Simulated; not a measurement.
# Point defect: Be on a Ga site in GaN

Theory: DFT r2SCAN, scalar-relativistic, plane waves, PAW. Run with 500 eV cutoff, 2×2×2 k-mesh, shifted by half a step, Gaussian smearing of 0.01 eV, collinear spin in charge 0 alone.

Host crystal, relaxed:

```
Ga N
1.0
     3.18310    0.00000    0.00000
    -1.59155    2.75664    0.00000
     0.00000    0.00000    5.18358
Ga N
2 2
Direct
  0.66667 0.33333 0.49911
  0.33333 0.66667 0.99911
  0.66667 0.33333 0.87589
  0.33333 0.66667 0.37589
```

Supercell of 36 atoms, rows in host cell vectors: 1 2 1; -2 -1 1; 1 -1 1. Atoms relax at the host's cell from a start displaced at random by 0.06 Å near the defect, so other minima may exist. The cell is small, so energies carry finite-size errors of tenths of an eV. The host's Kohn–Sham gap is 2.35 eV. Atoms are taken from and returned to the elements' standard states. Charged cells are corrected for image charges with the computed static dielectric tensor (mean 9.9) and aligned with the host's potential at far atoms (alignment terms reach 0.35 eV). No band-filling term is added, and the Fermi level counts from the host's valence band top.

With moments and this functional the run may sit in a state above the lowest one.

Defect: Be on a Ga site at (0.667, 0.333, 0.499) of the host cell.

Task: What is the formation energy of the neutral defect?

Result: 1.32 eV.

Task: Does the neutral defect carry a moment, and how do its surroundings relax?

Result: It changes the cell's moment by 1.00 μB. The nearest neighbours before are 4 N at 1.95 Å; after relaxation the atoms near the site are 1 N at 1.80 Å, 2 N at 1.84 Å, 1 N at 1.86 Å; the largest move is 0.11 Å.

Task: Charges 0, -1 were computed. Which is stable where in the gap?

Result: Among the charges computed the stable one is 0 at the valence band top, changing to -1 at 0.12 eV. In charge 0 the cell has partly filled bands: a level of the defect may be part filled, the carrier may sit in the host's bands, or levels may cross between the k points, so transitions that involve it are doubtful. Levels between neighbouring charges: (0/-1) 0.12 eV.

Cost: 3 runs of about 53 core-minutes in all, on Intel Xeon Processor @ 2.50GHz (Skylake/Cascade Lake) (shared hosts).